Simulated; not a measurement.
# RhPb (P6/mmm): a single-point run

Wanted: a converged single-point run for RhPb (P6/mmm), and a check of what comes out. The structure is shown as the input types it.

Method: DFT PBE, scalar-relativistic, plane waves, PAW.

1 further run of the same task is left out (it didn't finish). Runs told in other sessions of the task aren't counted.

### Step 1. The structure to begin with

The structure is hexagonal, space group P6/mmm (No. 191). The conventional cell has a = 5.756 Å, b = 5.756 Å, c = 4.514 Å, α = 90.00°, β = 90.00°, γ = 120.00°. Rh (site symmetry mmm) is surrounded by 6 Pb at 2.80 to 2.88 Å and 4 Rh at 2.88 Å. Pb (site symmetry -6m2) has 6 Rh at 2.80 Å in its first shell of neighbours. Around Pb (site symmetry 6/mmm) lie 6 Rh at 2.88 Å.

Coordinates:

```
Rh Pb
1.0
     5.75574    0.00000    0.00000
    -2.87787    4.98462    0.00000
     0.00000    0.00000    4.51424
Rh Pb
3 3
Direct
  0.50000 0.00000 0.00000
  0.50000 0.50000 0.00000
  0.00000 0.50000 0.00000
  0.33333 0.66667 0.50000
  0.66667 0.33333 0.50000
  0.00000 0.00000 0.00000
```

### Step 2. Input and run

input.yaml reads:

```yaml
crystal:
  lattice:
    - [5.75573964128, -2.886757259003e-11, 0.0]
    - [-2.877869820615, 4.984616746932, 0.0]
    - [0.0, 0.0, 4.514237309]
  atoms:
    - { symbol: Rh, position: [0.5, 0.0, 0.0] }
    - { symbol: Rh, position: [0.5, 0.5, 0.0] }
    - { symbol: Rh, position: [0.0, 0.5, 0.0] }
    - { symbol: Pb, position: [0.3333333333333, 0.6666666666667, 0.5] }
    - { symbol: Pb, position: [0.6666666666667, 0.3333333333333, 0.5] }
    - { symbol: Pb, position: [0.0, 0.0, 0.0] }
basis:
  ecutwfc: 420
  ecutrho_ratio: 4
kpoints:
  mp_grid: { grid: [6, 6, 6] }
hamiltonian:
  xc: pbe
scf:
  occupations: { method: gaussian, width: 0.05 }
  max_iter: 80
output:
  forces: true
  stress: true
total_charge: 10
```

Started as:

```bash
dft run input.yaml --threads 4 --pin off --max-ram 7168MiB --backend cpu --events-out ev --progress --plain --runs-dir out
```

What happens when this is run?

The program finished normally. It gives a pressure of 32 GPa, which is large; a structure far from rest gives such values too, whatever the setting.

In the input, total_charge is 10. With this charge the calculation describes a differently charged system.

Run again and compare: delete total_charge (the default then holds).

Timing: of two timed runs behind this (inputs of 6 atoms), the shorter took 5.4 s of wall time and the longer 29 s, on 4 threads of Arm Neoverse V2. Of these: PBE single point, 29 s. The hosts were shared with other jobs. The program was a development build.
